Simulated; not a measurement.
# PdRh (R-3m): equation of state

Aim: energy against volume of PdRh in PBE, for its equilibrium volume and stiffness.

Everything below comes from runs of the program. Logs are shortened: lines on timing, memory, paths and dates and some standing lists are left out, and cuts for length are marked.

## Step 1: The crystal as given

It takes space group R-3m (No. 166, trigonal). The conventional cell has a = 2.758 Å, b = 2.758 Å, c = 13.486 Å, α = 90.00°, β = 90.00°, γ = 120.00°. Pd (site symmetry -3m) is surrounded by 6 Rh at 2.75 Å and 6 Pd at 2.76 Å. Rh (site symmetry -3m) has 6 Pd at 2.75 Å and 6 Rh at 2.76 Å as nearest neighbours.

The cell comes from a database or a generator and needn't be the stable form of this composition.

## Step 2: Single point, PBE, 13.92 Å³/atom (volume scaled by 0.94)

input.yaml reads:

```yaml
crystal:
  lattice:
    - [1.3510598284, 0.7800347556, 4.4034805867]
    - [-1.3510598284, 0.7800347556, 4.4034805867]
    - [0.0, -1.5600695113, 4.4034805867]
  atoms:
    - { symbol: Pd, position: [0.0, 0.0, 0.0] }
    - { symbol: Rh, position: [0.5, 0.5, 0.5] }
hamiltonian:
  xc: pbe
  pseudopotentials: { kind: paw }
kpoints:
  mp_grid: { grid: [11, 11, 11] }
scf:
  occupations: { method: fermi_dirac, width: 0.05 }
output:
  forces: true
  stress: true
  eigenvalues: true
  write_density: true
  write_potential: true
  elf: true
  volumetric_format: npy
```

Potentials or basis: built-in PAW.

Run with:

```
dft run input.yaml --threads 2 --pin off --max-ram 5120MiB --backend cpu --events-out ev --progress --plain --runs-dir out
```

Output:

```text
Warning: RAYON_NUM_THREADS=2 ignored (pool sized by the plan → 2); use --threads N
basis.fft_grid_basis auto: the FFT boxes are laid along the combinations [[1, -1, 0], [0, 1, 0], [0, -1, 1]] of the cell's own vectors, 2.702, 4.672 and 2.702 Å long. The dense box has 20×32×20 points. Along the cell's own vectors, as sized, it would have 32×32×32, 2.56 times as many. Of the 12 symmetry operations that the crystal satisfies within crystal.symmetry.tolerance (time reversal apart; of a slab, those that keep its plane) the dense box along the cell's own vectors carries 12, and the one as laid loses 8 of those. basis.fft_grid_basis: typed keeps the cell's own vectors: state it where this run's energies or levels are differenced outside the engine with another run's, or held beside a run that keeps those vectors. Those combinations have planes normal to reciprocal vector 3, as the cell's own vectors have. Each planar average written beside output.write_density, output.write_potential has a row for each plane of the box: 20. The volumetric files lie along those combinations, not along the cell's own vectors: a cube or XSF file states them, and fields.json those of NumPy files.
Engine: dft, aarch64-unknown-linux-gnu
Pseudopotentials: kind: paw
Pseudopotential: Pd, paw, valence charge 18, recommended cutoff 420 eV (normal), Pd.paw
Pseudopotential: Rh, paw, valence charge 17, recommended cutoff 420 eV (normal), Rh.paw
Functional definition: PBE
  parameter kappa = 0.804
  parameter beta = 0.06672455060314922
  exchange = pbe_x(kappa = kappa, mu = beta*pi^2/3)
  correlation = pbe_c(beta = beta)
Crystal: 2 atoms, lattice volume = 27.844 Å³
Basis set: ecut = 420 eV, 549 PW (Γ), FFT grids on a1−a2, a2, −a2+a3, exchange–correlation on 40×64×40 points (8 copies of the dense FFT grid, shifted against one another)
Bands: 22, of which v1, the nominal top of the filled ones, is band 18 counted from 1 (17 counted from 0)
Symmetry: 12 space group operations
Space group: R-3m (ITA 166), of the structure as read, at distance tolerance 3.0e-5 Å
k-points: 146 of 1331
Non-local potential: Pd, projectors of the file, l = 0: 2, l = 1: 2, l = 2: 2, l = 3: 1
Non-local potential: Rh, projectors of the file, l = 0: 3, l = 1: 2, l = 2: 2, l = 3: 1
PAW form: soft (Blöchl's): semilocal exchange-correlation on the pseudo side does not see the compensation charge
PAW one-centre angular grid: Pd, 590 points (default); XC on 64 Gauss nodes
PAW one-centre angular grid: Rh, 590 points (default); XC on 64 Gauss nodes
Initial density: superposition of atomic densities (neutral atoms: chi_scale 0, normalization atom), corrected by the library's trained network
Initial wavefunctions: pseudopotential atomic-orbital guess
Functional: x = pbe(κ = 0.804, μ = 0.2195149727645171), c = pbe(β = 0.06672455060314922)
SCF iter   1: F=—  HF=-13375.528416 eV  |F-HF|=—  |Δ(HF+E_count)|=         —  Δρ=6.67e-3  dr2=1.10e-2  ethr=1.77e-3  ⟨swp⟩=5.8  Hψ=15251  notcnv=0
preconditioner: auto → none  [metal: Δε(μ)=0.010 eV  Ē_g=9.543 eV  σ=0.050 eV  W_gap=0.05  n_scr=8 (ndim 8)  ℏωp=30.7 eV  f_vac=0.000  D(μ)=3.95/eV (n_scr^D=60)  sad-step TF]
SCF iter   2: F=—  HF=-13375.527951 eV  |F-HF|=—  |Δ(HF+E_count)|=   4.65e-4  Δρ=3.87e-3  dr2=5.06e-3  ethr=3.14e-5  ⟨swp⟩=1.1  Hψ=4448  notcnv=0
SCF iter   3: F=—  HF=-13375.527691 eV  |F-HF|=—  |Δ(HF+E_count)|=   2.60e-4  Δρ=6.71e-4  dr2=1.56e-4  ethr=1.44e-5  ⟨swp⟩=1.0  Hψ=3212  notcnv=0
SCF iter   4: F=—  HF=-13375.527660 eV  |F-HF|=—  |Δ(HF+E_count)|=   3.13e-5  Δρ=2.02e-4  dr2=4.03e-6  ethr=4.46e-7  ⟨swp⟩=2.4  Hψ=4857  notcnv=0
SCF iter   5: F=—  HF=-13375.527669 eV  |F-HF|=—  |Δ(HF+E_count)|=   8.94e-6  Δρ=4.76e-5  dr2=4.92e-7  ethr=1.15e-8  ⟨swp⟩=2.3  Hψ=5389  notcnv=0
SCF iter   6: F=-13375.527669 eV  HF=-13375.527669 eV  |F-HF|=8.40e-10  |Δ(HF+E_count)|=   1.27e-8  Δρ=7.11e-6  dr2=3.87e-9  ethr=2.86e-10  ⟨swp⟩=7.1  Hψ=18381  notcnv=0
SCF 1 converged in 6 iterations: F = -13375.527669 eV  dr2 = 3.87e-9
SCF converged after 6 iterations
Free energy (F): -13375.527669 eV
Harris-Foulkes:  -13375.527669 eV  (|F-HF|=8.40e-10)
Internal energy: -13375.497195 eV  (E = F + TS)
E sigma→0 (E₀):  -13375.512432 eV
Entropy (-TS):   -0.030475 eV (-15.237 meV/atom)
Fermi energy:    21.802248 eV
--- Per-component energies (eV) ---
  E_band       = -201.829966
  E_kinetic    = 1088.779017
  E_local      = -3252.150354  (includes V_loc(G=0)·N_el)
  E_nonlocal   = 571.972274
  E_hartree    = 1240.800581
  E_xc         = -391.449984
  E_vxc        = -491.406433  (∫ρ·V_xc dr)
  E_paw        = -7337.210218  (= ΣΔE_a)
  E_vpaw       = -600.628516  (= ΣTr[D̂ρ^β])
  E_aug_tail   = 0.001109  (compensation charges beyond the density's cutoff)
  E_ewald      = -5296.239619
  E_smearing   = -0.030475  (= −TS)
  E_closure    = 0.000000  (closes the sum)
  Σ components = -13375.527669   (vs F -13375.527669, Δ=0.00e0)
--- Forces (eV/Å), atoms counted from 1 ---
  atom   1  Pd     0.00000000     0.00000000     0.00000000
  atom   2  Rh     0.00000000     0.00000000    -0.00000000
  max |Σ_I F_I| component: 2.95e-29 eV/Å
--- Stress (GPa, compression-positive) ---
       12.131854       0.000000       0.000000
        0.000000      12.131854      -0.000000
        0.000000      -0.000000      13.283894
  P = ⅓ Tr σ = 12.5159 GPa (125.159 kbar)
--- Band table (eV; the first three rows and the last of 146) ---
  k-point 0: bands = ["-62.8219", "-56.7944", "-28.6493", "-28.3073", "-28.3073", "-24.6004", "-24.4243", "-24.4243", "13.9801", "15.8219", "18.4489", "18.4489", "18.6720", "18.7224", "18.7224", "20.5208", "20.5208", "22.0988", "22.0988", "22.5528", "29.9131", "37.5124"]
  k-point 1: bands = ["-62.8182", "-56.7888", "-28.6437", "-28.3380", "-28.3147", "-24.5966", "-24.4677", "-24.4347", "14.2735", "16.0454", "18.2972", "18.5387", "18.6176", "18.7952", "18.8642", "20.3196", "20.5742", "20.8219", "22.0087", "24.1299", "29.9294", "37.8390"]
  k-point 2: bands = ["-62.8083", "-56.7739", "-28.6288", "-28.4202", "-28.3347", "-24.5864", "-24.5832", "-24.4625", "15.0749", "16.6046", "17.9463", "18.1173", "19.0184", "19.0580", "19.2724", "19.5371", "20.1551", "20.7952", "21.7716", "25.9500", "30.1550", "37.4304"]
  k-point 145: bands = ["-62.8180", "-56.7893", "-28.6267", "-28.3384", "-28.3145", "-24.6210", "-24.4675", "-24.4352", "15.9178", "16.0828", "18.0700", "18.2764", "18.8368", "18.9138", "19.1967", "19.4570", "20.0835", "20.4528", "21.2893", "21.6020", "36.5521", "37.2763"]
```

v_z.tsv:

```text
# z_ang	v_es[eV]	v_tot[eV]
# format = dft-planar-average/11
# xc	pbe
# density_cutoff_ev	1680
# datasets	Pd=:simpson_from_first_knot:soft	Rh=:simpson_from_first_knot:soft
# lattice	1.351059828	0.780034756	4.403480587
# lattice	-1.351059828	0.780034756	4.403480587
# lattice	0.000000000	-1.560069511	4.403480587
# sites	2
# site	46	0.000000000	0.000000000	0.000000000
# site	45	0.000000000	-0.000000000	6.605220880
0.000000	1.131527e1	-2.072532e0
0.233583	1.145792e1	-1.927902e0
0.467167	1.172026e1	-1.671520e0
0.700750	1.178674e1	-1.635907e0
0.934333	1.149439e1	-1.982355e0
1.167916	1.091743e1	-2.615718e0
[... 12 lines left out ...]
4.204499	1.172026e1	-1.671520e0
4.438082	1.145792e1	-1.927902e0
```

It took 2.6 s on 2 threads of Arm Neoverse V2, shared host; peak memory 0.35 GiB.

Results:

| Quantity | Value |
| --- | --- |
| Free energy | -13375.5277 eV |
| Pressure | 12.5 GPa |
| Band gap on the k mesh | none (metal or under the smearing width) |

## Step 3: Single point, PBE, 14.22 Å³/atom (volume scaled by 0.96)

input.yaml reads:

```yaml
crystal:
  lattice:
    - [1.3605746477, 0.7855281391, 4.4344920351]
    - [-1.3605746477, 0.7855281391, 4.4344920351]
    - [0.0, -1.5710562783, 4.4344920351]
  atoms:
    - { symbol: Pd, position: [0.0, 0.0, 0.0] }
    - { symbol: Rh, position: [0.5, 0.5, 0.5] }
hamiltonian:
  xc: pbe
  pseudopotentials: { kind: paw }
kpoints:
  mp_grid: { grid: [11, 11, 11] }
scf:
  occupations: { method: fermi_dirac, width: 0.05 }
output:
  forces: true
  stress: true
  eigenvalues: true
```

Potentials or basis: built-in PAW.

Run with:

```
dft run input.yaml --threads 2 --pin off --max-ram 5120MiB --backend cpu --events-out ev --progress --plain --runs-dir out
```

Wall time 1.9 s (2 threads of Arm Neoverse V2, shared host); peak memory 0.35 GiB.

It converged, with:

```yaml
Free_energy: -13375.5636 eV
Pressure: 7.0 GPa
Band_gap_on_the_k_mesh: none (metal or under the smearing width)
```

## Step 4: Single point, PBE, 14.51 Å³/atom (volume scaled by 0.98)

Changes to input.yaml since step 3:

```diff
@@ -2,5 +2,5 @@
   lattice:
-    - [1.3605746477, 0.7855281391, 4.4344920351]
-    - [-1.3605746477, 0.7855281391, 4.4344920351]
-    - [0.0, -1.5710562783, 4.4344920351]
+    - [1.3699582177, 0.7909457458, 4.4650757053]
+    - [-1.3699582177, 0.7909457458, 4.4650757053]
+    - [0.0, -1.5818914915, 4.4650757053]
   atoms:
```

Run with:

```
dft run input.yaml --threads 2 --pin off --max-ram 5120MiB --backend cpu --events-out ev --progress --plain --runs-dir out
```

Run time: 1.8 s. Hardware: 2 threads of Arm Neoverse V2, shared host; peak memory 0.36 GiB.

The run converged. Its results:

* Free energy: -13375.5805 eV
* Pressure: 2.2 GPa
* Band gap on the k mesh: none (metal or under the smearing width)

## Step 5: Single point, PBE, 14.81 Å³/atom

Changes to input.yaml since step 4:

```diff
@@ -2,5 +2,5 @@
   lattice:
-    - [1.3699582177, 0.7909457458, 4.4650757053]
-    - [-1.3699582177, 0.7909457458, 4.4650757053]
-    - [0.0, -1.5818914915, 4.4650757053]
+    - [1.3792149729, 0.7962901359, 4.4952460509]
+    - [-1.3792149729, 0.7962901359, 4.4952460509]
+    - [0.0, -1.5925802718, 4.4952460509]
   atoms:
@@ -19 +19,5 @@
   eigenvalues: true
+  write_density: true
+  write_potential: true
+  elf: true
+  volumetric_format: npy
```

Run with:

```
dft run input.yaml --threads 2 --pin off --max-ram 5120MiB --backend cpu --events-out ev --progress --plain --runs-dir out
```

Run time: 2.6 s. Hardware: 2 threads of Arm Neoverse V2, shared host; peak memory 0.36 GiB.

It converged, with:

```
Free energy            : -13375.5807 eV
Pressure               : -2.0 GPa
Band gap on the k mesh : none (metal or under the smearing width)
```

## Step 6: Single point, PBE, 15.11 Å³/atom (volume scaled by 1.02)

input.yaml reads:

```yaml
crystal:
  lattice:
    - [1.3883491131, 0.8015637342, 4.5250167599]
    - [-1.3883491131, 0.8015637342, 4.5250167599]
    - [0.0, -1.6031274684, 4.5250167599]
  atoms:
    - { symbol: Pd, position: [0.0, 0.0, 0.0] }
    - { symbol: Rh, position: [0.5, 0.5, 0.5] }
hamiltonian:
  xc: pbe
  pseudopotentials: { kind: paw }
kpoints:
  mp_grid: { grid: [11, 11, 11] }
scf:
  occupations: { method: fermi_dirac, width: 0.05 }
output:
  forces: true
  stress: true
  eigenvalues: true
```

Potentials or basis: built-in PAW.

Run with:

```
dft run input.yaml --threads 2 --pin off --max-ram 5120MiB --backend cpu --events-out ev --progress --plain --runs-dir out
```

Run time: 1.9 s. Hardware: 2 threads of Arm Neoverse V2, shared host; peak memory 0.36 GiB.

Results (log left out):

```yaml
Free_energy: -13375.5661 eV
Pressure: -5.8 GPa
Band_gap_on_the_k_mesh: none (metal or under the smearing width)
```

## Step 7: Single point, PBE, 15.40 Å³/atom (volume scaled by 1.04)

Changes to input.yaml since step 6:

```diff
@@ -2,5 +2,5 @@
   lattice:
-    - [1.3883491131, 0.8015637342, 4.5250167599]
-    - [-1.3883491131, 0.8015637342, 4.5250167599]
-    - [0.0, -1.6031274684, 4.5250167599]
+    - [1.3973646197, 0.8067688394, 4.554400809]
+    - [-1.3973646197, 0.8067688394, 4.554400809]
+    - [0.0, -1.6135376787, 4.554400809]
   atoms:
@@ -19 +19,5 @@
   eigenvalues: true
+  write_density: true
+  write_potential: true
+  elf: true
+  volumetric_format: npy
```

Run with:

```
dft run input.yaml --threads 2 --pin off --max-ram 5120MiB --backend cpu --events-out ev --progress --plain --runs-dir out
```

It took 2.7 s on 2 threads of Arm Neoverse V2, shared host; peak memory 0.36 GiB.

The run converged. Its results:

```yaml
Free_energy: -13375.5386 eV
Pressure: -9.0 GPa
Band_gap_on_the_k_mesh: none (metal or under the smearing width)
```

## Step 8: Single point, PBE, 15.70 Å³/atom (volume scaled by 1.06)

input.yaml reads:

```yaml
crystal:
  lattice:
    - [1.4062652712, 0.8119076329, 4.5834105134]
    - [-1.4062652712, 0.8119076329, 4.5834105134]
    - [0.0, -1.6238152659, 4.5834105134]
  atoms:
    - { symbol: Pd, position: [0.0, 0.0, 0.0] }
    - { symbol: Rh, position: [0.5, 0.5, 0.5] }
hamiltonian:
  xc: pbe
  pseudopotentials: { kind: paw }
kpoints:
  mp_grid: { grid: [11, 11, 11] }
scf:
  occupations: { method: fermi_dirac, width: 0.05 }
output:
  forces: true
  stress: true
  eigenvalues: true
```

Run with:

```
dft run input.yaml --threads 2 --pin off --max-ram 5120MiB --backend cpu --events-out ev --progress --plain --runs-dir out
```

Run time: 1.9 s. Hardware: 2 threads of Arm Neoverse V2, shared host; peak memory 0.36 GiB.

The run converged. Its results:

- Free energy: -13375.4998 eV
- Pressure: -11.9 GPa
- Band gap on the k mesh: none (metal or under the smearing width)

## Step 9: Equation of state, PBE

Potentials or basis: built-in PAW.

This step only gathers the single runs of the series.

Results:

| Quantity | Value |
| --- | --- |
| Equilibrium volume | 14.66 Å³/atom |
| Bulk modulus at fixed shape and positions | 210 GPa |
| Pressure derivative of the bulk modulus | 5.4 |

Energy against volume, from the lowest point:
| volume (Å³/atom) | energy (meV/atom) |
| --- | --- |
| 13.922 | 26.50 |
| 14.218 | 8.54 |
| 14.515 | 0.08 |
| 14.811 | 0.00 |
| 15.107 | 7.29 |
| 15.403 | 21.03 |
| 15.699 | 40.46 |

Caveat: the cell was scaled at fixed shape and fractional positions, which overstates the stiffness of a crystal with free parameters, most of all of layers and chains.
